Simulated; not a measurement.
A field-response calculation (clamped ions) of LaNbO4 (I4_1/a) from a database structure with a plane-wave code, at the level r2SCAN. The cell was relaxed beforehand with r2SCAN.

Input file:
```yaml
crystal:
  lattice:
    - [-2.7031267676, 2.7031267676, 5.8122427459]
    - [2.7031267676, -2.7031267676, 5.8122427459]
    - [2.7031267676, 2.7031267676, -5.8122427459]
  atoms:
    - { symbol: La, position: [0.0, 0.0, 0.0] }
    - { symbol: La, position: [0.75, 0.25, 0.5] }
    - { symbol: Nb, position: [0.5, 0.5, 0.0] }
    - { symbol: Nb, position: [0.25, 0.75, 0.5] }
    - { symbol: O, position: [0.6573453681, 0.5750246112, 0.4042432307] }
    - { symbol: O, position: [0.3250246112, 0.4207813804, 0.417679243] }
    - { symbol: O, position: [1.0031021374, 0.9073453681, 0.582320757] }
    - { symbol: O, position: [0.1707813804, 0.2531021374, 0.5957567693] }
    - { symbol: O, position: [0.5792186196, -0.0031021374, 0.9042432307] }
    - { symbol: O, position: [0.7468978626, 0.3426546319, 0.917679243] }
    - { symbol: O, position: [0.4249753888, 0.8292186196, 0.082320757] }
    - { symbol: O, position: [0.0926546319, 0.6749753888, 0.0957567693] }
kpoints:
  mp_grid: { grid: [6, 6, 6] }
hamiltonian:
  xc: r2scan
scf:
  occupations: { method: fixed }
dielectric: {}
```

Problem. It ran on 1 × NVIDIA H100 80GB HBM3 with 2 threads of AMD EPYC 7R13 Processor (Zen 3) (shared host), load about 4.4 per core. About how long did it take, and what peak of host memory did it reach?

Solution. About 2.3 min, with a peak of 7.6 GiB.

What the program printed (shortened):
```
Pseudopotential: La, paw, valence charge 11, recommended cutoff 500 eV (meta_gga)
Pseudopotential: Nb, paw, valence charge 13, recommended cutoff 500 eV (meta_gga)
Pseudopotential: O, paw, valence charge 6, recommended cutoff 500 eV (meta_gga)
Functional definition: r2SCAN
Crystal: 12 atoms, lattice volume = 169.878 Å³
Basis set: ecut = 500 eV, 4301 PW (Γ)
Bands: 60, of which v1, the nominal top of the filled ones, is band 48 counted from 1 (47 counted from 0)
Symmetry: 8 space group operations
k-points: 112 of 216 (irreducible under 1 space group operation, time reversal used)
SCF iter   1: HF=-26225.447940 eV  Δρ=1.38e-2  dr2=4.31e-1
preconditioner: auto → Resta (q_TF=auto, 2.481 Å⁻¹)  ε∞=4.7  [insulator: Δε(μ)=4.976 eV  ℏωp=24.8 eV]
SCF iter   2: HF=-26225.571540 eV  Δρ=6.52e-3  dr2=3.36e-2
SCF iter   3: HF=-26225.567956 eV  Δρ=2.85e-3  dr2=9.83e-3
SCF iter   4: HF=-26225.566761 eV  Δρ=1.35e-3  dr2=1.70e-3
SCF iter   5: HF=-26225.566468 eV  Δρ=2.82e-4  dr2=9.48e-5
SCF iter   6: HF=-26225.566471 eV  Δρ=4.23e-5  dr2=3.15e-6
SCF iter   7: HF=-26225.566848 eV  Δρ=5.43e-6  dr2=6.93e-8
SCF iter   8: HF=-26225.566848 eV  Δρ=8.02e-7  dr2=1.04e-9
SCF iter   9: HF=-26225.566848 eV  Δρ=1.52e-7  dr2=3.28e-11
SCF 1 converged in 9 iterations: F = -26225.566848 eV  dr2 = 3.28e-11
Free energy (F): -26225.566848 eV
Fermi energy:    8.222470 eV
--- Per-component energies (eV) ---
  E_band       = -454.810146
  E_kinetic    = 2581.851875
  E_local      = -5455.498544
  E_nonlocal   = 798.677419
  E_hartree    = 1899.736862
  E_xc         = -1194.859320
  E_vxc        = -1645.423798
  E_paw        = -18333.272270
  E_vpaw       = -634.974266
  E_vtau       = 101.075129
  E_ewald      = -6521.707724
  E_core_change = -0.503364
--- Band table (eV; the first three rows and the last of 112) ---
  k-point 0: bands = […, 7.3724, 7.3724, 7.6853, 7.7824, 8.1939, 8.1939, 13.1878, 13.2602, 13.4303, 13.4815, …]
  k-point 1: bands = […, 7.2359, 7.4634, 7.8035, 7.8850, 7.9740, 8.1018, 13.1305, 13.2080, 13.4583, 13.5712, …]
  k-point 2: bands = […, 7.2846, 7.5243, 7.5509, 7.6280, 7.9838, 8.0756, 12.9882, 13.0344, 13.4822, 13.5064, …]
  k-point 111: bands = […, 7.6132, 7.6132, 7.7743, 7.7743, 8.2218, 8.2218, 12.9784, 12.9784, 13.4496, 13.4496, …]
--- Dielectric response (ions clamped): 2 representative field directions + reference, on 112 of 216 k-points ---
  ε∞ (high-frequency dielectric tensor):
        4.396443     0.000001     0.000000
       -0.000001     4.396443     0.000000
        0.000000     0.000000     4.191782
  Born effective charges Z* (e; rows j = field, columns β = displacement):
    site 0:
         4.67717    0.22980    0.00000
        -0.22980    4.67717    0.00000
         0.00000    0.00000    4.45411
    site 1:
         4.67717    0.22980    0.00000
        -0.22980    4.67717    0.00000
         0.00000    0.00000    4.45411
    site 2:
         5.21300   -0.25370    0.00000
         0.25370    5.21300    0.00000
         0.00000    0.00000    4.82943
    site 3:
         5.21300   -0.25370    0.00000
         0.25370    5.21300    0.00000
         0.00000    0.00000    4.82943
    site 4:
        -2.16275   -0.93719    0.38798
        -0.94914   -2.78234    0.91820
         0.29333    0.95802   -2.32088
    site 5:
        -2.78234    0.94914   -0.91820
         0.93719   -2.16275    0.38798
        -0.95802    0.29333   -2.32088
    site 6:
        -2.78234    0.94914    0.91820
         0.93719   -2.16275   -0.38798
         0.95802   -0.29333   -2.32088
    site 7:
        -2.16275   -0.93719   -0.38798
        -0.94914   -2.78234   -0.91820
        -0.29333   -0.95802   -2.32088
    site 8:
        -2.16275   -0.93719   -0.38798
        -0.94914   -2.78234   -0.91820
        -0.29333   -0.95802   -2.32088
    site 9:
        -2.78234    0.94914    0.91820
         0.93719   -2.16275   -0.38798
         0.95802   -0.29333   -2.32088
    site 10:
        -2.78234    0.94914   -0.91820
         0.93719   -2.16275    0.38798
        -0.95802    0.29333   -2.32088
    site 11:
        -2.16275   -0.93719    0.38798
        -0.94914   -2.78234    0.91820
         0.29333    0.95802   -2.32088
```

The rows of the band table are 0: (0, 0, 0) = Γ, 1: (0, 0, 1/6), 2: (0, 0, 1/3), 111: (-1/2, -1/2, -1/2) = M.

ε∞: 4.40 along x and y, 4.19 along z. Born charges, averaged over directions: La +4.60, Nb +5.09, O -2.42 e. The program notes that the ground state's band table doesn't vouch for all the bands that the response reads.

Calculated for a static, non-magnetic cell.

Spin-orbit coupling is left out.
